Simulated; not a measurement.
Crystal: HgS.

```
Hg S
1.0
     0.00000    2.92585    2.92585
     2.92585    0.00000    2.92585
     2.92585    2.92585    0.00000
Hg S
1 1
Direct
  0.00000 0.00000 0.00000
  0.75000 0.75000 0.75000
```

Measurements of this composition are mostly on another form, of space group No. 152.

- Program: an electronic-structure code
- Task: relaxation of cell and atoms
- Functional: PBE
- Potentials or basis: all-electron LAPW, scalar-relativistic
- Basis error allowed: 0.001 eV/atom
- k mesh: 8 × 8 × 8
- Occupations: fermi-dirac, width 0.05 eV
- Spin: no spin polarisation

At the start: volume 25.05 Å³/atom.

How do energy, volume and symmetry change on relaxing?

Over 4 steps the energy falls by 23.0 meV/atom and the volume is 26.89 Å³/atom (+7.4 %); space group F-43m (No. 216, to 0.05 Å).

The path:
```tsv
step	energy change (eV)	largest force (eV/Å)	volume (Å³)
1	0.0000	0.0000	50.09
2	-0.0459	0.0000	53.72
3	-0.0459	0.0000	53.78
4	-0.0459	0.0000	53.78
```

Final structure:
```xyz
2
Lattice="0.0000 2.9959 2.9959 2.9959 0.0000 2.9959 2.9959 2.9959 0.0000" Properties=species:S:1:pos:R:3 pbc="T T T"
Hg    0.0000    0.0000    0.0000
S     4.4939    4.4939    4.4939
```

The PBE cell relaxation behind this (2 atoms in its input) took 31 s of wall time on one thread of Arm Neoverse V2, with a peak memory of 0.31 GiB. Launch command: `dft run input.yaml --threads 1 --pin off --max-ram 3072MiB --backend cpu --events-out ev --progress --plain --runs-dir out`. The host was shared, and the program was a development build.
